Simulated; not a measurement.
# RbScS2: energy and pressure over a range of volumes

One table from this session's results is given with a row withheld; the runs are named, their logs left out.

Program: an electronic-structure code. Level of theory: DFT PBEsol, scalar-relativistic. These are calculated values, not measurements.

**Starting point**

It takes space group R-3m (No. 166, trigonal). The conventional cell has a = 3.830 Å, b = 3.830 Å, c = 22.656 Å, α = 90.00°, β = 90.00°, γ = 120.00°. Rb (site symmetry -3m) is surrounded by 6 S at 3.25 Å. Sc (site symmetry -3m) is surrounded by 6 S at 2.61 Å. Around S (site symmetry 3m) lie 3 Sc at 2.61 Å and 3 Rb at 3.25 Å.

As a file:

```cif
data_structure
_symmetry_space_group_name_H-M 'R-3m:H'
_symmetry_Int_Tables_number 166
_cell_length_a 3.8299
_cell_length_b 3.8299
_cell_length_c 22.6560
_cell_angle_alpha 90.000
_cell_angle_beta 90.000
_cell_angle_gamma 120.000
_cell_volume 287.80
loop_
_atom_site_label
_atom_site_type_symbol
_atom_site_symmetry_multiplicity
_atom_site_Wyckoff_symbol
_atom_site_fract_x
_atom_site_fract_y
_atom_site_fract_z
_atom_site_occupancy
Rb1 Rb 3 a 0.00000 0.00000 0.00000 1
Sc1 Sc 3 b 0.33333 0.66667 0.16667 1
S1 S 6 c 0.00000 0.00000 0.22811 1
```

The file gives the conventional cell by its symmetry; the runs use the cell typed in the input.

Atoms are numbered in the order of the input: Rb1, Sc2, S3, S4.

Set-up of the first run:

Input file input.yaml:

```yaml
crystal:
  lattice:
    - [1.8758582718, 1.0830272781, 7.397834293]
    - [-1.8758582718, 1.0830272781, 7.397834293]
    - [0.0, -2.1660545563, 7.397834293]
  atoms:
    - { symbol: Rb, position: [0.0, 0.0, 0.0] }
    - { symbol: Sc, position: [0.5, 0.5, 0.5] }
    - { symbol: S, position: [0.22811, 0.22811, 0.22811] }
    - { symbol: S, position: [0.77189, 0.77189, 0.77189] }
kpoints:
  mp_grid: { grid: [9, 9, 9] }
  band_path:
    path:
      - [0.0, 0.0, 0.0]
      - [0.5, 0.5, 0.5]
      - [0.8190451066, 0.1809548934, 0.5]
      - [0.5, -0.1809548934, 0.1809548934]
      - [0.5, 0.0, 0.0]
      - [0.0, 0.0, 0.0]
      - [0.3404774467, -0.3404774467, 0.0]
      - [0.6595225533, 0.0, 0.3404774467]
      - [0.5, 0.0, 0.5]
    npoints: 5
scf:
  occupations: { method: fermi_dirac, width: 0.01 }
hamiltonian:
  xc: pbesol
  pseudopotentials: { kind: all_electron, lapw: { basis_error: 0.0005 } }
output:
  forces: true
  stress: true
  eigenvalues: true
```

On the command line:

```bash
$ dft run input.yaml --threads 1 --pin off --max-ram 4096MiB --backend cpu --events-out ev --progress --plain --runs-dir out
```

Among the steps run: Volume × 0.94, LAPW; Volume × 0.94, PAW; Volume × 0.94, crystal datasets; Volume × 0.98, LAPW; Volume × 0.98, PAW; Volume × 0.98, crystal datasets; Volume × 1.01, LAPW; Volume × 1.01, PAW; Volume × 1.01, crystal datasets; Volume × 1.04, LAPW; Volume × 1.04, PAW; Volume × 1.04, crystal datasets.

One table of the session follows, with a row left open; its other results are not shown here.

```
          method  volume (Å³/atom)  gap on the k mesh (eV)  largest force (eV/Å)
            LAPW            22.544                    1.58                 0.249
            LAPW            23.504                    1.64                 0.024
            LAPW            24.223                    1.68                 0.126
            LAPW            24.943                    1.71                 0.262
             PAW            22.544                       ?                     ?
             PAW            23.504                    1.64                 0.023
             PAW            24.223                    1.68                 0.127
             PAW            24.943                    1.71                 0.262
crystal datasets            22.544                    1.58                 0.249
crystal datasets            23.504                    1.64                 0.024
crystal datasets            24.223                    1.68                 0.126
crystal datasets            24.943                    1.71                 0.262
```

Estimate the missing values for PAW, 22.544.

**Answer.** gap on the k mesh (eV): 1.58; largest force (eV/Å): 0.248.

To keep in mind: Warnings in the runs' records: gradients without spin orbit, crystal datasets made.

Time and hardware: 12 timed runs behind this (inputs of 4 atoms) took 10 to 86 s of wall time each (median 28 s), on one thread of Arm Neoverse V2. The hosts were shared with other jobs. The program was a development build.
